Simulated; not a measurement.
The geometry is COD entry 1529719, unchecked; take it as a test cell.

LiVO2: DFT, PBE, PAW with the program's default frozen-core files, scalar-relativistic.

The relaxation starts from this cell:

```xyz
4
Lattice="1.4186 0.8191 4.9245 -1.4186 0.8191 4.9245 0.0000 -1.6381 4.9245" Properties=species:S:1:pos:R:3 pbc="T T T"
Li    0.0000    0.0000    0.0000
V     0.0000    0.0000    7.3867
O     0.0000    0.0000    3.5722
O     0.0000    0.0000   11.2012
```

Output:

```
basis.fft_grid_basis auto: the FFT boxes are laid along the combinations [[1, 0, -1], [0, 1, -1], [0, 0, 1]] of the cell's own vectors, 2.837, 2.837 and 5.190 Å long. The dense box has 20×20×36 points. Along the cell's own vectors, as sized, it would have 36×36×36, 3.24 times as many. Of the 12 symmetry operations that the crystal satisfies within crystal.symmetry.tolerance (time reversal apart; of a slab, those that keep its plane) the dense box along the cell's own vectors carries 12, and the one as laid loses 8 of those. basis.fft_grid_basis: typed keeps the cell's own vectors: state it where this run's energies or levels are differenced outside the engine with another run's, or held beside a run that keeps those vectors.
Engine: dft
Pseudopotentials: kind: paw
Pseudopotential: Li, paw, valence charge 3, recommended cutoff 420 eV (normal)
Pseudopotential: V, paw, valence charge 13, recommended cutoff 420 eV (normal)
Pseudopotential: O, paw, valence charge 6, recommended cutoff 420 eV (normal)
Functional definition: PBE
  parameter kappa = 0.804
  parameter beta = 0.06672455060314922
  exchange = pbe_x(kappa = kappa, mu = beta*pi^2/3)
  correlation = pbe_c(beta = beta)
Crystal: 4 atoms, lattice volume = 34.332 Å³
Basis set: ecut = 420 eV, 671 PW (Γ), FFT grids on a1−a3, a2−a3, a3, exchange–correlation on 40×40×72 points (8 copies of the dense FFT grid, shifted against one another)
Bands: 19, of which v1, the nominal top of the filled ones, is band 14 counted from 1 (13 counted from 0)
Symmetry: 12 space group operations
Space group: R-3m (ITA 166), of the structure as read, at distance tolerance 3.3e-5 Å
Magnetic group: BNS 166.97 (UNI 1327), of the structure as read, at distance tolerance 3.3e-5 Å
k-points: 231 of 2197
Non-local potential: Li, projectors of the file, l = 0: 3, l = 1: 2, l = 2: 1
Non-local potential: V, projectors of the file, l = 0: 3, l = 1: 2, l = 2: 3, l = 3: 1
Non-local potential: O, projectors of the file, l = 0: 2, l = 1: 2, l = 2: 1
PAW form: soft (Blöchl's): semilocal exchange-correlation on the pseudo side does not see the compensation charge
PAW one-centre angular grid: Li, 110 points (default); XC on 64 Gauss nodes
PAW one-centre angular grid: V, 590 points (default); XC on 64 Gauss nodes
PAW one-centre angular grid: O, 110 points (default); XC on 64 Gauss nodes
Initial density: superposition of atomic densities (chi_scale 0.1, normalization cell, long waves kept (reshape's long-wave potential 0.07 eV rms))
Starting moments: Σ|m| = 1.5 μB on 1 of 4 sites
Initial wavefunctions: pseudopotential atomic-orbital guess
Functional: x = pbe(κ = 0.804, μ = 0.2195149727645171), c = pbe(β = 0.06672455060314922)
SCF iter   1: F=—  HF=-4255.303725 eV  |F-HF|=—  |Δ(HF+E_count)|=         —  Δρ=4.32e-2 (↑4.32e-2 ↓3.01e-2)  dr2=1.46e0  dr2_m=6.57e-2  M=1.465 μB ∫|m|=1.475 μB  β_m=0.30  ethr=3.10e-3  ⟨swp⟩=4.1  Hψ=34264  notcnv=0
Mixer restart at iter 1: flushing history
preconditioner: auto → Kerker (q_TF=auto, 2.637 Å⁻¹)  [metal: Δε(μ)=0.003 eV  Ē_g=11.269 eV  σ=0.050 eV  W_gap=0.01  n_scr=10 (ndim 8)  ℏωp=26.9 eV  f_vac=0.000  D(μ)=2.81/eV (n_scr^D=30)]
spin=Collinear: Kerker preconditioning applied to the charge; magnetization (m = ρ↑ − ρ↓) channel mixes plain (no charge-response kernel on spin).
SCF iter   2: F=—  HF=-4255.576700 eV  |F-HF|=—  |Δ(HF+E_count)|=   2.73e-1  Δρ=2.97e-2 (↑2.97e-2 ↓2.22e-2)  dr2=8.89e-1  dr2_m=3.35e-2  M=1.472 μB ∫|m|=1.480 μB  β_m=0.65  ethr=3.10e-3  ⟨swp⟩=2.0  Hψ=14145  notcnv=0  defer=68
SCF iter   3: F=—  HF=-4255.822628 eV  |F-HF|=—  |Δ(HF+E_count)|=   2.46e-1  Δρ=5.82e-3 (↑5.82e-3 ↓5.74e-3)  dr2=1.41e-1  dr2_m=8.25e-4  M=1.506 μB ∫|m|=1.515 μB  β_m=0.82  ethr=3.10e-3  ⟨swp⟩=2.2  Hψ=17576  notcnv=0  defer=71
SCF iter   4: F=—  HF=-4255.789240 eV  |F-HF|=—  |Δ(HF+E_count)|=         —  Δρ=5.89e-3 (↑5.89e-3 ↓3.99e-3)  dr2=3.03e-2  dr2_m=8.57e-4  M=1.500 μB ∫|m|=1.509 μB  β_m=0.82  ethr=5.04e-4  ⟨swp⟩=2.6  Hψ=16322  notcnv=0  defer=82
Mixer restart at iter 4: flushing history
SCF iter   5: F=—  HF=-4255.797760 eV  |F-HF|=—  |Δ(HF+E_count)|=   8.52e-3  Δρ=2.74e-3 (↑2.74e-3 ↓1.77e-3)  dr2=6.53e-3  dr2_m=3.80e-4  M=1.513 μB ∫|m|=1.523 μB  β_m=0.77  ethr=1.08e-4  ⟨swp⟩=2.2  Hψ=16769  notcnv=0  defer=87
SCF iter   6: F=—  HF=-4255.796418 eV  |F-HF|=—  |Δ(HF+E_count)|=   1.34e-3  Δρ=1.32e-3 (↑1.32e-3 ↓9.72e-4)  dr2=2.74e-3  dr2_m=7.07e-5  M=1.503 μB ∫|m|=1.513 μB  β_m=0.88  ethr=2.33e-5  ⟨swp⟩=2.9  Hψ=18691  notcnv=0  defer=91
SCF iter   7: F=—  HF=-4255.796308 eV  |F-HF|=—  |Δ(HF+E_count)|=   1.10e-4  Δρ=5.11e-4 (↑5.11e-4 ↓4.34e-4)  dr2=7.51e-4  dr2_m=9.48e-6  M=1.504 μB ∫|m|=1.514 μB  β_m=0.92  ethr=9.78e-6  ⟨swp⟩=2.6  Hψ=13261  notcnv=0  defer=92
SCF iter   8: F=—  HF=-4255.796259 eV  |F-HF|=—  |Δ(HF+E_count)|=   4.84e-5  Δρ=1.68e-4 (↑1.68e-4 ↓1.65e-4)  dr2=7.08e-5  dr2_m=2.00e-6  M=1.504 μB ∫|m|=1.513 μB  β_m=0.90  ethr=2.68e-6  ⟨swp⟩=2.6  Hψ=12487  notcnv=0  defer=92
SCF iter   9: F=—  HF=-4255.796282 eV  |F-HF|=—  |Δ(HF+E_count)|=   2.23e-5  Δρ=5.82e-5 (↑5.82e-5 ↓4.63e-5)  dr2=2.44e-6  dr2_m=3.82e-8  M=1.503 μB ∫|m|=1.513 μB  β_m=0.86  ethr=2.53e-7  ⟨swp⟩=2.0  Hψ=11768  notcnv=0  defer=93
SCF iter  10: F=—  HF=-4255.796282 eV  |F-HF|=—  |Δ(HF+E_count)|=   3.59e-7  Δρ=3.79e-5 (↑3.79e-5 ↓2.28e-5)  dr2=2.02e-7  dr2_m=2.53e-7  M=1.504 μB ∫|m|=1.513 μB  β_m=0.93  ethr=8.70e-9  ⟨swp⟩=2.0  Hψ=15262  notcnv=0  defer=93
SCF iter  11: F=—  HF=-4255.796282 eV  |F-HF|=—  |Δ(HF+E_count)|=   1.17e-7  Δρ=3.26e-5 (↑3.26e-5 ↓1.32e-5)  dr2=2.16e-7  dr2_m=1.46e-7  M=1.504 μB ∫|m|=1.514 μB  β_m=0.97  ethr=7.23e-10  ⟨swp⟩=2.3  Hψ=14070  notcnv=0  defer=93
SCF iter  12: F=—  HF=-4255.796282 eV  |F-HF|=—  |Δ(HF+E_count)|=   4.37e-8  Δρ=6.64e-6 (↑6.64e-6 ↓3.61e-6)  dr2=3.65e-9  dr2_m=7.76e-9  M=1.505 μB ∫|m|=1.514 μB  β_m=0.98  ethr=7.23e-10  ⟨swp⟩=2.8  Hψ=14986  notcnv=0  defer=93
SCF iter  13: F=-4255.796282 eV  HF=-4255.796282 eV  |F-HF|=1.44e-9  |Δ(HF+E_count)|=   2.42e-9  Δρ=2.31e-6 (↑2.31e-6 ↓7.56e-7)  dr2=2.05e-9  dr2_m=3.42e-10  M=1.505 μB ∫|m|=1.514 μB  ethr=1.30e-11  ⟨swp⟩=1.0  Hψ=26149  notcnv=0
SCF 1 converged in 13 iterations: F = -4255.796282 eV  dr2 = 2.05e-9
  greatest PAW one-centre occupation: 1.000 electrons in one spin orbital (limit 2), on the Li atom at site 0 (counted from 0), in its partial waves of l = 0
relax step   1: F+E_penalty+E_count = -4255.79628216 eV  Δ(F+E_penalty+E_count) = +0.000e0 eV  max|allowed force component| = 1.408e0 eV/Å  Δτ_max = 0.0000 Å  P = +10.697 GPa  Ω = 34.332 Å³  (13 SCF iters, dr2 threshold 1.00e-7 eV, accepted)
Crystal: 4 atoms, lattice volume = 34.781 Å³
Basis set: ecut = 420 eV, 683 PW (Γ), FFT grids on a1−a3, a2−a3, a3, exchange–correlation on 40×40×72 points (8 copies of the dense FFT grid, shifted against one another)
Initial density: handed on by an earlier stage of this run
Starting moments: Σ|m| = 1.5 μB on 1 of 4 sites; this step starts from the density that it was given
Initial wavefunctions: those handed on with the density
iter 1 solved again at ethr=7.30e-5 eV; its pass at ethr=3.10e-3 eV (dr2=2.04e-2 eV) is discarded
SCF iter   1: F=—  HF=-4255.876701 eV  |F-HF|=—  |Δ(HF+E_count)|=         —  Δρ=4.69e-3 (↑4.69e-3 ↓4.07e-3)  dr2=2.04e-2  dr2_m=3.15e-4  M=1.522 μB ∫|m|=1.532 μB  β_m=0.30  ethr=7.30e-5  ⟨swp⟩=1.0  Hψ=43685  notcnv=0
preconditioner: auto → Kerker (q_TF=auto, 2.631 Å⁻¹)  [metal: Δε(μ)=0.002 eV  Ē_g=11.075 eV  σ=0.050 eV  W_gap=0.01  n_scr=10 (ndim 8)  ℏωp=26.7 eV  f_vac=0.000  D(μ)=2.24/eV (n_scr^D=28)]
spin=Collinear: Kerker preconditioning applied to the charge; magnetization (m = ρ↑ − ρ↓) channel mixes plain (no charge-response kernel on spin).
SCF iter   2: F=—  HF=-4255.870880 eV  |F-HF|=—  |Δ(HF+E_count)|=   5.82e-3  Δρ=2.20e-3 (↑2.20e-3 ↓1.90e-3)  dr2=4.09e-3  dr2_m=1.29e-4  M=1.518 μB ∫|m|=1.528 μB  β_m=0.41  ethr=7.27e-5  ⟨swp⟩=2.7  Hψ=13108  notcnv=0
SCF iter   3: F=—  HF=-4255.872798 eV  |F-HF|=—  |Δ(HF+E_count)|=   1.92e-3  Δρ=1.18e-3 (↑1.18e-3 ↓7.02e-4)  dr2=6.58e-4  dr2_m=6.78e-5  M=1.513 μB ∫|m|=1.523 μB  β_m=0.71  ethr=1.46e-5  ⟨swp⟩=2.0  Hψ=12064  notcnv=0
[...]
SCF iter   9: F=—  HF=-4255.897233 eV  |F-HF|=—  |Δ(HF+E_count)|=  7.64e-11  Δρ=1.77e-7 (↑1.77e-7 ↓5.89e-8)  dr2=1.12e-11  dr2_m=3.15e-12  M=1.517 μB ∫|m|=1.527 μB  β_m=0.95  ethr=1.00e-12  ⟨swp⟩=1.8  Hψ=9534  notcnv=0
SCF iter  10: F=-4255.897233 eV  HF=-4255.897233 eV  |F-HF|=9.09e-13  |Δ(HF+E_count)|=  9.09e-12  Δρ=3.43e-8 (↑3.43e-8 ↓1.81e-8)  dr2=1.02e-12  dr2_m=4.69e-14  M=1.517 μB ∫|m|=1.527 μB  ethr=1.00e-12  ⟨swp⟩=2.6  Hψ=26291  notcnv=0
SCF 6 converged in 10 iterations: F = -4255.897233 eV  dr2 = 1.02e-12
relax step   6: F+E_penalty+E_count = -4255.89723337 eV  Δ(F+E_penalty+E_count) = -3.458e-3 eV  max|allowed force component| = 1.184e-3 eV/Å  Δτ_max = 0.0000 Å  P = +0.200 GPa  Ω = 35.023 Å³  stress off target by 2.22e-1 GPa  SCF on the basis re-selected at this cell (its energy is not comparable with the rows above)  (10 SCF iters)
basis re-selected at this cell: Δ(F+E_penalty+E_count) = -3.458e-3 eV, ΔP = +0.170 GPa vs the last step (what re-selecting the basis moved, of the pressure what is left beyond the Pulay correction that the steps carried, after the strain that the cell walked since its last selection, with what the two solves' SCF thresholds leave and, on support functions, any second-order correction that the steps lacked; it is no measure of the basis error at this ecutwfc). This SCF's stress stands 2.22e-1 GPa from its target on what of the cell is left free (relax.cell.stress_tol is 5.00e-2 GPa) and its largest allowed force component is 1.18e-3 eV/Å (relax.f_tol is 5.00e-3 eV/Å): not within both, so this SCF does not close the relaxation
Crystal: 4 atoms, lattice volume = 35.097 Å³
iter 1 solved again at ethr=1.16e-7 eV; its pass at ethr=3.10e-3 eV (dr2=3.25e-5 eV) is discarded
SCF iter   1: F=—  HF=-4255.896984 eV  |F-HF|=—  |Δ(HF+E_count)|=         —  Δρ=9.39e-4 (↑9.39e-4 ↓7.07e-4)  dr2=3.45e-5  dr2_m=2.13e-4  M=1.533 μB ∫|m|=1.544 μB  β_m=0.65  ethr=1.16e-7  ⟨swp⟩=2.1  Hψ=42586  notcnv=0
preconditioner: auto → none  [metal: Δε(μ)=0.005 eV  Ē_g=11.001 eV  σ=0.050 eV  W_gap=0.03  n_scr=2 (ndim 8)  ℏωp=26.6 eV  f_vac=0.000  D(μ)=2.09/eV (n_scr^D=22)]
SCF iter   2: F=—  HF=-4255.896939 eV  |F-HF|=—  |Δ(HF+E_count)|=   4.47e-5  Δρ=4.74e-4 (↑2.88e-4 ↓4.74e-4)  dr2=4.20e-5  dr2_m=3.91e-5  M=1.535 μB ∫|m|=1.546 μB  β_m=0.60  ethr=1.16e-7  ⟨swp⟩=2.1  Hψ=15520  notcnv=0
SCF iter   3: F=—  HF=-4255.896970 eV  |F-HF|=—  |Δ(HF+E_count)|=   3.15e-5  Δρ=4.36e-4 (↑4.36e-4 ↓2.95e-4)  dr2=1.71e-5  dr2_m=3.95e-5  M=1.539 μB ∫|m|=1.550 μB  β_m=0.74  ethr=1.16e-7  ⟨swp⟩=2.2  Hψ=15627  notcnv=0
SCF iter   4: F=—  HF=-4255.896964 eV  |F-HF|=—  |Δ(HF+E_count)|=   6.57e-6  Δρ=6.14e-5 (↑6.14e-5 ↓4.42e-5)  dr2=4.85e-7  dr2_m=7.82e-7  M=1.543 μB ∫|m|=1.554 μB  β_m=0.74  ethr=6.11e-8  ⟨swp⟩=2.3  Hψ=14975  notcnv=0
SCF iter   5: F=—  HF=-4255.896964 eV  |F-HF|=—  |Δ(HF+E_count)|=   1.25e-7  Δρ=1.31e-5 (↑1.31e-5 ↓9.57e-6)  dr2=7.71e-8  dr2_m=1.87e-8  M=1.544 μB ∫|m|=1.555 μB  β_m=0.74  ethr=1.73e-9  ⟨swp⟩=2.0  Hψ=15310  notcnv=0
SCF iter   6: F=—  HF=-4255.896964 eV  |F-HF|=—  |Δ(HF+E_count)|=   4.82e-8  Δρ=9.83e-6 (↑9.83e-6 ↓4.61e-6)  dr2=1.41e-8  dr2_m=1.56e-8  M=1.544 μB ∫|m|=1.555 μB  β_m=0.87  ethr=2.75e-10  ⟨swp⟩=2.0  Hψ=12852  notcnv=0
SCF iter   7: F=-4255.896964 eV  HF=-4255.896964 eV  |F-HF|=3.38e-8  |Δ(HF+E_count)|=   3.55e-8  Δρ=4.98e-6 (↑4.98e-6 ↓4.95e-6)  dr2=3.72e-8  dr2_m=2.49e-10  M=1.544 μB ∫|m|=1.555 μB  ethr=5.04e-11  ⟨swp⟩=1.4  Hψ=26225  notcnv=0
SCF 7 converged in 7 iterations: F = -4255.896964 eV  dr2 = 3.72e-8
relax step   7: F+E_penalty+E_count = -4255.89696368 eV  Δ(F+E_penalty+E_count) = +2.697e-4 eV  max|allowed force component| = 5.984e-3 eV/Å  Δτ_max = 0.0010 Å  P = +0.049 GPa  Ω = 35.097 Å³  energy of the carried Pulay correction = -3.298e-4 eV  (7 SCF iters, dr2 threshold 1.23e-7 eV, accepted)
Crystal: 4 atoms, lattice volume = 35.144 Å³
iter 1 solved again at ethr=3.05e-8 eV; its pass at ethr=3.10e-3 eV (dr2=8.54e-6 eV) is discarded
SCF iter   1: F=—  HF=-4255.896777 eV  |F-HF|=—  |Δ(HF+E_count)|=         —  Δρ=6.32e-4 (↑6.32e-4 ↓4.94e-4)  dr2=9.53e-6  dr2_m=1.01e-4  M=1.555 μB ∫|m|=1.566 μB  β_m=0.65  ethr=3.05e-8  ⟨swp⟩=2.2  Hψ=42779  notcnv=0
preconditioner: auto → none  [metal: Δε(μ)=0.001 eV  Ē_g=11.001 eV  σ=0.050 eV  W_gap=0.01  n_scr=2 (ndim 8)  ℏωp=26.6 eV  f_vac=0.000  D(μ)=2.10/eV (n_scr^D=22)]
SCF iter   2: F=—  HF=-4255.896760 eV  |F-HF|=—  |Δ(HF+E_count)|=   1.70e-5  Δρ=3.13e-4 (↑2.20e-4 ↓3.13e-4)  dr2=8.22e-6  dr2_m=2.15e-5  M=1.557 μB ∫|m|=1.568 μB  β_m=0.65  ethr=3.05e-8  ⟨swp⟩=2.1  Hψ=15538  notcnv=0
SCF iter   3: F=—  HF=-4255.896773 eV  |F-HF|=—  |Δ(HF+E_count)|=   1.32e-5  Δρ=3.17e-4 (↑3.17e-4 ↓1.65e-4)  dr2=1.94e-5  dr2_m=1.52e-5  M=1.561 μB ∫|m|=1.572 μB  β_m=0.65  ethr=2.94e-8  ⟨swp⟩=2.5  Hψ=15852  notcnv=0
SCF iter   4: F=—  HF=-4255.896766 eV  |F-HF|=—  |Δ(HF+E_count)|=   7.21e-6  Δρ=3.82e-5 (↑3.82e-5 ↓3.19e-5)  dr2=2.41e-7  dr2_m=3.23e-7  M=1.562 μB ∫|m|=1.573 μB  β_m=0.66  ethr=2.94e-8  ⟨swp⟩=2.0  Hψ=15394  notcnv=0
SCF iter   5: F=—  HF=-4255.896766 eV  |F-HF|=—  |Δ(HF+E_count)|=   4.41e-8  Δρ=1.17e-5 (↑1.17e-5 ↓7.56e-6)  dr2=1.70e-8  dr2_m=1.79e-8  M=1.563 μB ∫|m|=1.574 μB  β_m=0.75  ethr=8.61e-10  ⟨swp⟩=2.0  Hψ=14089  notcnv=0
SCF iter   6: F=—  HF=-4255.896766 eV  |F-HF|=—  |Δ(HF+E_count)|=   2.55e-8  Δρ=7.59e-6 (↑7.59e-6 ↓4.16e-6)  dr2=6.67e-9  dr2_m=1.04e-8  M=1.563 μB ∫|m|=1.574 μB  β_m=0.78  ethr=6.09e-11  ⟨swp⟩=2.0  Hψ=15333  notcnv=0
SCF iter   7: F=—  HF=-4255.896766 eV  |F-HF|=—  |Δ(HF+E_count)|=   2.10e-9  Δρ=2.05e-6 (↑2.05e-6 ↓1.32e-6)  dr2=2.26e-9  dr2_m=3.36e-10  M=1.563 μB ∫|m|=1.574 μB  β_m=0.72  ethr=2.38e-11  ⟨swp⟩=2.0  Hψ=15382  notcnv=0
SCF iter   8: F=-4255.896766 eV  HF=-4255.896766 eV  |F-HF|=1.66e-9  |Δ(HF+E_count)|=   1.55e-9  Δρ=1.15e-6 (↑1.15e-6 ↓1.03e-6)  dr2=1.89e-9  dr2_m=5.66e-11  M=1.563 μB ∫|m|=1.574 μB  ethr=8.06e-12  ⟨swp⟩=2.0  Hψ=26201  notcnv=0
SCF 8 converged in 8 iterations: F = -4255.896766 eV  dr2 = 1.89e-9
relax step   8: F+E_penalty+E_count = -4255.89676586 eV  Δ(F+E_penalty+E_count) = +1.978e-4 eV  max|allowed force component| = 1.590e-3 eV/Å  Δτ_max = 0.0011 Å  P = +0.004 GPa  Ω = 35.144 Å³  energy of the carried Pulay correction = -5.428e-4 eV  (8 SCF iters, dr2 threshold 8.29e-9 eV, accepted)
iter 1 solved again at ethr=2.78e-8 eV; its pass at ethr=3.10e-3 eV (dr2=7.79e-6 eV) is discarded
SCF iter   1: F=—  HF=-4255.897299 eV  |F-HF|=—  |Δ(HF+E_count)|=         —  Δρ=1.72e-5 (↑1.72e-5 ↓1.59e-5)  dr2=6.08e-8  dr2_m=1.33e-9  M=1.563 μB ∫|m|=1.574 μB  β_m=0.65  ethr=2.78e-8  ⟨swp⟩=3.0  Hψ=57959  notcnv=0
preconditioner: auto → none  [metal: Δε(μ)=0.002 eV  Ē_g=11.005 eV  σ=0.050 eV  W_gap=0.01  n_scr=2 (ndim 8)  ℏωp=26.6 eV  f_vac=0.000  D(μ)=2.10/eV (n_scr^D=22)]
SCF iter   2: F=—  HF=-4255.897299 eV  |F-HF|=—  |Δ(HF+E_count)|=   1.55e-8  Δρ=7.06e-6 (↑7.06e-6 ↓5.43e-6)  dr2=1.32e-8  dr2_m=2.58e-9  M=1.563 μB ∫|m|=1.574 μB  β_m=0.50  ethr=2.17e-10  ⟨swp⟩=2.0  Hψ=12994  notcnv=0
SCF iter   3: F=—  HF=-4255.897299 eV  |F-HF|=—  |Δ(HF+E_count)|=   1.98e-8  Δρ=2.85e-6 (↑2.85e-6 ↓2.71e-6)  dr2=1.29e-9  dr2_m=1.58e-11  M=1.563 μB ∫|m|=1.574 μB  β_m=0.55  ethr=4.71e-11  ⟨swp⟩=2.0  Hψ=14211  notcnv=0
SCF iter   4: F=—  HF=-4255.897299 eV  |F-HF|=—  |Δ(HF+E_count)|=   8.27e-9  Δρ=6.56e-7 (↑6.56e-7 ↓3.98e-7)  dr2=3.02e-10  dr2_m=2.05e-11  M=1.563 μB ∫|m|=1.574 μB  β_m=0.68  ethr=4.62e-12  ⟨swp⟩=2.0  Hψ=12647  notcnv=0
SCF iter   5: F=—  HF=-4255.897299 eV  |F-HF|=—  |Δ(HF+E_count)|=  9.97e-10  Δρ=3.06e-7 (↑3.06e-7 ↓2.61e-7)  dr2=5.79e-11  dr2_m=1.38e-12  M=1.563 μB ∫|m|=1.574 μB  β_m=0.69  ethr=1.08e-12  ⟨swp⟩=2.3  Hψ=13586  notcnv=0
SCF iter   6: F=—  HF=-4255.897299 eV  |F-HF|=—  |Δ(HF+E_count)|=  2.35e-10  Δρ=1.06e-7 (↑7.28e-8 ↓1.06e-7)  dr2=9.36e-12  dr2_m=5.79e-13  M=1.563 μB ∫|m|=1.574 μB  β_m=0.84  ethr=1.00e-12  ⟨swp⟩=2.3  Hψ=11501  notcnv=0
SCF iter   7: F=-4255.897299 eV  HF=-4255.897299 eV  |F-HF|=9.09e-13  |Δ(HF+E_count)|=  3.64e-11  Δρ=3.39e-8 (↑3.39e-8 ↓2.57e-8)  dr2=3.59e-13  dr2_m=1.94e-13  M=1.563 μB ∫|m|=1.574 μB  ethr=1.00e-12  ⟨swp⟩=2.3  Hψ=26507  notcnv=0
SCF 9 converged in 7 iterations: F = -4255.897299 eV  dr2 = 3.59e-13
relax step   9: F+E_penalty+E_count = -4255.89729883 eV  Δ(F+E_penalty+E_count) = -5.330e-4 eV  max|allowed force component| = 1.557e-3 eV/Å  Δτ_max = 0.0000 Å  P = +0.015 GPa  Ω = 35.144 Å³  stress off target by 2.50e-2 GPa  SCF on the basis re-selected at this cell (its energy is not comparable with the rows above)  (7 SCF iters)
basis re-selected at this cell: Δ(F+E_penalty+E_count) = -5.330e-4 eV, ΔP = +0.012 GPa vs the last step (what re-selecting the basis moved, of the pressure what is left beyond the Pulay correction that the steps carried, after the strain that the cell walked since its last selection, with what the two solves' SCF thresholds leave and, on support functions, any second-order correction that the steps lacked; it is no measure of the basis error at this ecutwfc). This SCF's stress stands 2.50e-2 GPa from its target on what of the cell is left free (relax.cell.stress_tol is 5.00e-2 GPa) and its largest allowed force component is 1.56e-3 eV/Å (relax.f_tol is 5.00e-3 eV/Å): within both
SCF converged after 7 iterations
Magnetization: 1.5631 μB (14.7815 up, 13.2185 down)
Absolute magnetization: 1.5742 μB (∫|ρ↑−ρ↓|, with the PAW one-centre terms)
Spin contamination: 0.0070 ħ² per cell (⟨S²⟩ above its minimum at these occupations)
Per-site moments (μB) at R_I (Å): [(-0.00013303878629143854, 0.869160649451106), (1.138054924923489, 0.8353347696466087), (0.041661949561597786, 0.8353347696466087), (0.04166194956159782, 0.8353347696466092)]
Free energy (F): -4255.897299 eV
Harris-Foulkes:  -4255.897299 eV  (|F-HF|=9.09e-13)
Internal energy: -4255.879795 eV  (E = F + TS)
E sigma→0 (E₀):  -4255.888547 eV
Entropy (-TS):   -0.017504 eV (-4.376 meV/atom)
Fermi energy:    11.785958 eV
--- Per-component energies (eV) ---
  E_band       = -272.828981
  E_kinetic    = 710.496159
  E_local      = -2029.594945  (includes V_loc(G=0)·N_el)
  E_nonlocal   = 17.145903
  E_hartree    = 839.785068
  E_xc         = -289.994509
  E_vxc        = -369.213310  (∫ρ·V_xc dr)
  E_paw        = -1449.851674  (= ΣΔE_a)
  E_vpaw       = -281.238105  (= ΣTr[D̂ρ^β])
  E_aug_tail   = 0.005178  (compensation charges beyond the density's cutoff)
  E_ewald      = -2053.870974
  E_smearing   = -0.017504  (= −TS)
  E_closure    = 0.000000  (closes the sum)
  Σ components = -4255.897299   (vs F -4255.897299, Δ=0.00e0)
--- Forces (eV/Å), atoms counted from 1 ---
  atom   1  Li    -0.00000000     0.00000000    -0.00000000
  atom   2  V     -0.00000000     0.00000000    -0.00000000
  atom   3  O      0.00000000     0.00000000    -0.00155710
  atom   4  O     -0.00000000    -0.00000000     0.00155710
  max |Σ_I F_I| component: 4.63e-18 eV/Å
--- Stress (GPa, compression-positive) ---
        0.024957       0.000000       0.000000
        0.000000       0.024957       0.000000
        0.000000       0.000000      -0.003635
  P = ⅓ Tr σ = 0.0154 GPa (0.154 kbar)
--- PAW observables at the nuclei: V_zz in 10²¹ V/m², potentials from the cell's mean, atoms counted from 1 ---
  atom   1  Li V_zz =    -0.001884   η = 0.0000   by run symmetry: allowed
            electrostatic potential = -173.013282 V   contact ρ = 94.462258 e/Å³   contact ρ_s (e/Å³): all electrons +0.016022, valence +0.015397
  atom   2  V  V_zz =    -0.698126   η = 0.0000   by run symmetry: allowed
            electrostatic potential = -2691.241463 V   contact ρ = 66001.284857 e/Å³   contact ρ_s (e/Å³): all electrons -1.206558, valence +1.122572
  atom   3  O  V_zz =    -0.124638   η = 0.0000   by run symmetry: allowed
            electrostatic potential = -624.597591 V   contact ρ = 2156.622530 e/Å³   contact ρ_s (e/Å³): all electrons +0.010065, valence +0.074243
  atom   4  O  V_zz =    -0.124638   η = 0.0000   by run symmetry: allowed
            electrostatic potential = -624.597591 V   contact ρ = 2156.622530 e/Å³   contact ρ_s (e/Å³): all electrons +0.010065, valence +0.074243
--- Relaxed structure (7 steps of the walk, 7 accepted, 2 SCFs on fresh bases) ---
  F+E_penalty+E_count = -4255.89729883 eV   max|allowed force component| = 1.557e-3 eV/Å   (the final SCF, on the basis selected at the relaxed cell)
  cell:  # Å, volume = 35.1443 Å³
    - [1.4286065068024663, 0.8248063512684547, 4.970949391684866]
    - [-1.4286065068024663, 0.8248063512684547, 4.970949391684866]
    - [4.140575900343035e-34, -1.6496127025369094, 4.970949391684866]
  atoms:
    - { symbol: Li, position: [-1.1380998282645874e-19, -1.1380998282645878e-19, -1.1380998282645862e-19] }
    - { symbol: V, position: [0.5, 0.5, 0.5] }
    - { symbol: O, position: [0.245429148669564, 0.245429148669564, 0.245429148669564] }
    - { symbol: O, position: [0.7545708513304359, 0.7545708513304359, 0.7545708513304359] }
```

Semilocal functionals without U often leave such compounds metallic or with too small a gap, and the real magnetic order may differ.

The run behind this (4 atoms in its input) needed 66 s on one thread (processor not recorded). The command was `dft run input.yaml --threads 1 --pin off --max-ram 6144MiB --backend cpu --events-out ev --progress --plain --runs-dir out`. The program was a development build.
